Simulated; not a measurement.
MgTiH4: energy along a strain

MgTiH4, P4/mmm, a = 3.165 Å, c = 4.669 Å. The structure is a Materials Project entry; whether it is the stable form wasn't checked. The program: PBE, PAW, 420 eV, Γ-centred 16×16×10 mesh on 6 atoms, Gaussian smearing 0.15 eV; no spin polarisation. Cell vectors (Å): 3.165 0.000 0.000; 0.000 3.165 0.000; 0.000 0.000 4.669. The cell is strained by x per cent times the pattern (0 0 0 0 0 1) in the order xx yy zz yz xz xy (engineering shears), with fractional coordinates held. y is the free energy over the start, V0 = 7.795 Å³/atom. Symmetry makes y even in x. Points with a strain past 8.5 % were computed too (4) and aren't used here.

| x (%) | y (meV/atom) |
| --- | --- |
| -7.50 | 7.26 |
| 0.00 | 0.00 |
| 1.87 | 0.45 |
| 3.75 | 1.81 |
| 5.62 | ? |

**Question.** Fit y = c2 x² + c4 x⁴ to the other rows, get the stiffness along the pattern, and predict the missing energy.

**Answer.** Least squares on the rows shown. y = 0.1286 x² + 8.321×10⁻⁶ x⁴. The clamped-ion stiffness p·C·p = 2 × 1.286 eV × 160.2 / 7.795 Å³ = 53 GPa, which is C66 in these axes. At x = 5.62 the fit asked for gives 4.07 meV/atom. The run gave 4.07 meV/atom, the same to the digits shown.

Cost: 9 runs of about 2.9 core-minutes in all, on Arm Neoverse V1 (shared hosts).